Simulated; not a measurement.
# AlPO4: the cost of one run

Program: an electronic-structure code. Level of theory: DFT, PBE, plane-wave PAW, default files, scalar-relativistic, as far as a step names no other. These are calculated values, not measurements.

### Step 1. Starting point

It takes space group P6_422 (No. 181, hexagonal). Conventional cell: a = 5.113 Å, b = 5.113 Å, c = 11.254 Å, α = 90.00°, β = 90.00°, γ = 120.00°. Al (site symmetry 222) has 4 O at 1.73 Å as nearest neighbours. P (site symmetry 222) is surrounded by 4 O at 1.52 Å. O (site symmetry 1) has 1 P at 1.52 Å and 1 Al at 1.73 Å as nearest neighbours.

Structure file:

```cif
data_structure
_symmetry_space_group_name_H-M 'P 1'
_symmetry_Int_Tables_number 1
_cell_length_a 5.1133
_cell_length_b 5.1133
_cell_length_c 11.2544
_cell_angle_alpha 90.000
_cell_angle_beta 90.000
_cell_angle_gamma 120.000
_cell_volume 254.84
loop_
_atom_site_label
_atom_site_type_symbol
_atom_site_fract_x
_atom_site_fract_y
_atom_site_fract_z
_atom_site_occupancy
Al1 Al 0.50000 0.50000 0.16667 1
Al2 Al 0.00000 0.50000 0.83333 1
Al3 Al 0.50000 0.00000 0.50000 1
P1 P 0.50000 0.00000 0.00000 1
P2 P 0.50000 0.50000 0.66667 1
P3 P 0.00000 0.50000 0.33333 1
O1 O 0.77312 0.57913 0.74405 1
O2 O 0.80601 0.57913 0.25595 1
O3 O 0.22688 0.42087 0.74405 1
O4 O 0.42087 0.19399 0.07738 1
O5 O 0.42087 0.22688 0.58929 1
O6 O 0.80601 0.22688 0.41071 1
O7 O 0.19399 0.42087 0.25595 1
O8 O 0.19399 0.77312 0.41071 1
O9 O 0.77312 0.19399 0.92262 1
O10 O 0.57913 0.77312 0.58929 1
O11 O 0.57913 0.80601 0.07738 1
O12 O 0.22688 0.80601 0.92262 1
```

### Step 2. Gradients at the starting positions

Contents of input.yaml:

```yaml
crystal:
  lattice:
    - [5.1133435699, 0.0, 0.0]
    - [-2.5566717849, 4.4282854298, 0.0]
    - [0.0, 0.0, 11.25435508]
  atoms:
    - { symbol: Al, position: [0.5, 0.5, 0.1666666667] }
    - { symbol: Al, position: [0.0, 0.5, 0.8333333333] }
    - { symbol: Al, position: [0.5, 0.0, 0.5] }
    - { symbol: P, position: [0.5, 0.0, 0.0] }
    - { symbol: P, position: [0.5, 0.5, 0.6666666667] }
    - { symbol: P, position: [0.0, 0.5, 0.3333333333] }
    - { symbol: O, position: [0.77312001, 0.57912793, 0.74404649] }
    - { symbol: O, position: [0.80600792, 0.57912793, 0.25595351] }
    - { symbol: O, position: [0.22687999, 0.42087207, 0.74404649] }
    - { symbol: O, position: [0.42087207, 0.19399208, 0.0773798233] }
    - { symbol: O, position: [0.42087207, 0.22687999, 0.5892868433] }
    - { symbol: O, position: [0.80600792, 0.22687999, 0.4107131567] }
    - { symbol: O, position: [0.19399208, 0.42087207, 0.25595351] }
    - { symbol: O, position: [0.19399208, 0.77312001, 0.4107131567] }
    - { symbol: O, position: [0.77312001, 0.19399208, 0.9226201767] }
    - { symbol: O, position: [0.57912793, 0.77312001, 0.5892868433] }
    - { symbol: O, position: [0.57912793, 0.80600792, 0.0773798233] }
    - { symbol: O, position: [0.22687999, 0.80600792, 0.9226201767] }
kpoints:
  mp_grid: { grid: [5, 5, 2] }
scf:
  occupations: { method: fermi_dirac, width: 0.02 }
hamiltonian:
  xc: pbe
  pseudopotentials: { kind: paw }
output:
  forces: true
  stress: true
  populations: true
  efg:
    quadrupole_moments_barn: { Al: 0.1466, O: -0.02558 }
    contact_densities: true
```

Launch:

```console
$ dft run input.yaml --threads 1 --pin off --max-ram 2560MiB --backend cpu --events-out ev --progress --plain --runs-dir out
```

**Question.** How long does this run take on 1 thread of AMD EPYC 9R14 (Zen 4), shared host, and how much memory does it need?

About 11 s, with a peak of 0.55 GiB.
